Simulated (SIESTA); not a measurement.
NaTiO2:

```xyz
4
Lattice="1.5066 0.8698 5.3990 -1.5066 0.8698 5.3990 0.0000 -1.7397 5.3990" Properties=species:S:1:pos:R:3 pbc="T T T"
Ti    0.0000    0.0000    8.0986
Na    0.0000    0.0000    0.0000
O     0.0000    0.0000    3.8257
O     0.0000    0.0000   12.3714
```

The cell comes from a database or a generator and needn't be the stable form of this composition.

- Program: SIESTA 5.4.2
- Task: single point
- Functional: PBE
- Potentials or basis: PseudoDojo 0.4 standard (PBE files)
- Basis: DZP (energy shift 0.003 Ry; two zetas on semicore shells)
- Grid cutoff: 800 Ry
- Energy shift: 0.003 Ry
- k mesh: 10 × 10 × 10
- Occupations: fermi-dirac, width 0.05 eV
- Spin: no spin polarisation

On this cell: pressure 3.6 GPa; largest force 0.405 eV/Å; band gap on the k mesh none (metal or under the smearing width).

The same run follows on a disturbed copy (atoms moved at random, drawn with an rms of 0.05 Å):

```
Ti Na O
1.0
     1.50659    0.86983    5.39905
    -1.50659    0.86983    5.39905
     0.00000   -1.73966    5.39905
Ti Na O
1 1 2
Direct
  0.50976 0.48211 0.51664
  0.98508 0.01551 0.00173
  0.23420 0.22898 0.25442
  0.78038 0.74909 0.76556
```

Problem. What changes?

Solution. The energy (extrapolated to zero smearing) moves by +3.4 meV/atom; pressure 2.8 GPa; largest force 0.485 eV/Å; band gap on the k mesh none (metal or under the smearing width).

Forces on the atoms (eV/Å):
```
Ti  -0.158  0.121 -0.443
Na   0.225 -0.079  0.207
O    0.112  0.114  0.228
O   -0.181 -0.157  0.003
```

Stress tensor (GPa, compression positive):
```
1.29 0.39 0.79
0.39 0.73 0.72
0.79 0.72 6.44
```

Caveats: the basis of atomic orbitals isn't converged, which shifts pressures, moduli and gaps; an odd number of electrons without spin polarisation forces a metal; a magnetic or distorted state may lie lower; semilocal functionals often make such compounds metallic where correlation or magnetic order opens a gap, which also shifts bond lengths.

Of two timed runs behind this (PBE single point; inputs of 4 atoms), the shorter took 7.2 min of wall time and the longer 7.9 min, on one thread of Arm Neoverse V1. Launch command of the longer: `siesta < NaTiO2.fdf > NaTiO2.out 2>&1`. The hosts were shared with other jobs.
